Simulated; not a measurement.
Single points with r2SCAN, PAW, spin-restricted, at the geometries given.

Question: Which of them gave these results: no gap, pressure 3.9 GPa, largest force 0.00 eV/Å, largest positive Bader charge +2.23 e?
A.
NaCuO2 (500 eV, 6×4×5 mesh on the cell that ran, as a rule the primitive one, tetrahedron)
```
CELL_PARAMETERS angstrom
1.36352 -0.03335 3.15603
-4.09534 5.21173 0.00000
4.09645 0.03335 -3.15603
ATOMIC_POSITIONS crystal
O 0.36250 0.23000 0.44250
O 0.86250 0.23000 0.94250
O 0.13750 0.77000 0.05750
O 0.63750 0.77000 0.55750
Na 0.00000 0.50000 0.50000
Na 0.50000 0.50000 0.00000
Cu 0.00000 0.00000 0.00000
Cu 0.50000 0.00000 0.50000
```
B.
BaMoO3 (500 eV, 6×6×6 mesh on the cell that ran, as a rule the primitive one, fermi-dirac 0.1 eV)
Space group Pm-3m (No. 221). a = 4.015 Å, b = 4.015 Å, c = 4.015 Å, α = 90.00°, β = 90.00°, γ = 90.00°
```tsv
atom	site	symmetry	x	y	z
Mo	1a	m-3m	0.0000	0.0000	0.0000
O	3d	4/mm.m	0.5000	0.0000	0.0000
Ba	1b	m-3m	0.5000	0.5000	0.5000
```
C.
ScCuO2 (500 eV, 9×9×3 mesh on the cell that ran, as a rule the primitive one, gaussian 0.015 eV)
```cif
data_structure
_symmetry_space_group_name_H-M 'P6_3/mmc'
_symmetry_Int_Tables_number 194
_cell_length_a 3.2613
_cell_length_b 3.2613
_cell_length_c 11.4856
_cell_angle_alpha 90.000
_cell_angle_beta 90.000
_cell_angle_gamma 120.000
_cell_volume 105.80
loop_
_atom_site_label
_atom_site_type_symbol
_atom_site_symmetry_multiplicity
_atom_site_Wyckoff_symbol
_atom_site_fract_x
_atom_site_fract_y
_atom_site_fract_z
_atom_site_occupancy
Cu1 Cu 2 c 0.33333 0.66667 0.25000 1
Sc1 Sc 2 a 0.00000 0.00000 0.00000 1
O1 O 4 f 0.33333 0.66667 0.09000 1
```

Answer: B. The others gave NaCuO2: gap 0.88 eV, -0.2 GPa; ScCuO2: gap 2.59 eV, -5.7 GPa.

Origins: NaCuO2, a database entry at a rescaled volume; BaMoO3, a known structure type with other elements, at an estimated volume; ScCuO2, a database entry at a rescaled volume. Caveats for one or more cells: empty levels are not fully converged; many states at the Fermi level without spin polarisation, so a magnetic state may lie lower; an odd or shifted mesh can miss the band edges, so this level's true gap may be smaller; correlation that this level lacks may open a gap in such a compound.

Time and hardware: 3 timed runs behind this (inputs of 5 to 8 atoms) needed 34 s to 1.8 min of wall time each, on one thread of Arm Neoverse V1 or Arm Neoverse V2. Launch command: `dft run input.yaml --threads 1 --pin off --max-ram 2560MiB --backend cpu --events-out ev --progress --plain --runs-dir out`. The hosts were shared, and the program was a development build.
